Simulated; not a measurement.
# Ir2P: a workflow

**The experiment.** The Crystallography Open Database holds a cell as deposited of cubic Ir2P (space group Fm-3m), temperature not stated (1960): a = 5.543 Å, 14.19 Å³/atom.

Computed with an electronic-structure code (plane waves, PAW, 500 eV cutoff): r²SCAN, scalar-relativistic, no spin polarisation, 10×10×10 k-mesh, Gaussian smearing of 0.05 eV. The datasets are the program's generated set soft_2.

The chain of runs began from a cell as deposited in COD, expanded in volume.

The start, 1 % over the database's volume:

```cif
data_structure
_symmetry_space_group_name_H-M 'P 1'
_symmetry_Int_Tables_number 1
_cell_length_a 3.9268
_cell_length_b 3.9268
_cell_length_c 3.9268
_cell_angle_alpha 60.000
_cell_angle_beta 60.000
_cell_angle_gamma 60.000
_cell_volume 42.82
loop_
_atom_site_label
_atom_site_type_symbol
_atom_site_fract_x
_atom_site_fract_y
_atom_site_fract_z
_atom_site_occupancy
P1 P 0.00000 0.00000 0.00000 1
Ir1 Ir 0.25000 0.25000 0.25000 1
Ir2 Ir 0.75000 0.75000 0.75000 1
```

The steps in volume:

```
run        level    k-mesh        kind  V (Å³/atom)  P (GPa)  E − E(final) (meV/atom)  gap on the mesh (eV)
  1  PBE, 420 eV     6×6×6  fixed cell        14.27      5.3                        –                 metal
  2  PBE, 420 eV     6×6×6  fixed cell        14.78     -4.4                        –                 metal
  3  PBE, 420 eV     6×6×6  fixed cell        14.54      0.0                        –                 metal
  4       r²SCAN  10×10×10  fixed cell        14.54     -6.2                      6.1                 metal
  5       r²SCAN  10×10×10  fixed cell        13.94      6.4                      5.6                 metal
  6       r²SCAN  10×10×10  fixed cell        14.23      0.0                      0.0                 metal
```

The final structure (symmetry read at 0.01 Å). Symmetry: Fm-3m, No. 225, cubic system. Conventional cell: a = 5.548 Å, b = 5.548 Å, c = 5.548 Å, α = 90.00°, β = 90.00°, γ = 90.00°. Around P (site symmetry m-3m) lie 8 Ir at 2.40 Å. Ir (site symmetry -43m) has 4 P at 2.40 Å as nearest neighbours. (Shells end 15 % past the nearest neighbour.)

| atom | site | symmetry | x | y | z |
| --- | --- | --- | --- | --- | --- |
| P | 4a | m-3m | 0.0000 | 0.0000 | 0.0000 |
| Ir | 8c | -43m | 0.2500 | 0.7500 | 0.7500 |

At the final geometry the gap, band path included, is zero (metallic). The equation of state gives B0 = 301 GPa and B0′ = 5.0. Against the elements' standard states, run alike and uncorrected, the formation energy is -0.47 eV/atom. 

**Reading the result.**

With 39 valence electrons in the calculation's cell and no magnetic order, the bands, two electrons each, can't all be full or empty: band theory demands a metal. (Only strong correlation, outside this picture, could make a Mott insulator of it.)

**Comparison.** The computed cell (5.548 Å, 14.23 Å³/atom) differs from the database's by +0.3 % in volume, about +0.1 % in length. Agreement this close is partly luck: the calculation is for a static lattice, the crystal has zero-point motion and thermal expansion.

For elements this heavy, spin–orbit coupling would shift levels and gaps; it isn't included here. Spin polarisation wasn't tried.

Wall time of the runs with 3 atoms in the input, where recorded: PBE single point (3 runs), 0.19 to 0.2 s each; r2SCAN single point (9 runs), 0.58 to 5.1 s each. They ran on 4 threads of AMD EPYC 9R45 (Zen 5). Launch command: `dft run input.yaml --threads 4 --pin off --max-ram 7168MiB --backend cpu --events-out ev --progress --plain --runs-dir out`. Each time covers all that its run computed. The hosts were shared, and the program was a development build.
